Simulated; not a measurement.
# NaBH4, one structure, two calculations

Cell: a computed structure from the Materials Project (it need not be an observed phase).

Space group P-42_1c (No. 114); a = 4.2763, c = 5.7988 Å.

| site | Wyckoff | site symmetry | x | y | z |
| --- | --- | --- | --- | --- | --- |
| Na | 2a | -4.. | 0.5000 | 0.5000 | 0.5000 |
| B | 2b | -4.. | 0.5000 | 0.5000 | 0.0000 |
| H | 8e | 1 | 0.9914 | 0.2332 | 0.3793 |

One atom of each set is listed.

First run. Level of theory: DFT, PBE, plane waves and PAW, scalar-relativistic, 420 eV cutoff, Γ-centred 7×7×5 k-points, Fermi–Dirac smearing 0.02 eV.

```tsv
site	V_zz (10²¹ V/m²)	η
Na	-0.35	0.00
H	1.80	0.02
```

Second run. The same atoms and settings, except that the functional is r2SCAN and the cutoff is 500 eV.

Question: Given the first result, estimate the second.

Answer: 

| site | V_zz | η | change of V_zz |
| --- | --- | --- | --- |
| Na | -0.38 | 0.00 | -0.03 |
| H | 1.79 | 0.02 | -0.01 |

The largest change of V_zz is on Na, from -0.35 to -0.38. Sites with |V_zz| of 0.02 or less aren't listed.

The lattice is static: at room temperature BH₄ may turn and average the couplings of its hydrogen.

Run times: of two timed runs behind this (inputs of 12 atoms), the shorter took 11 s of wall time and the longer 23 s, on one thread of Arm Neoverse V2. Launch command: `dft run input.yaml --threads 1 --pin off --max-ram 2560MiB --backend cpu --events-out ev --progress --plain --runs-dir out`. The hosts were shared with other jobs. The program was a development build.
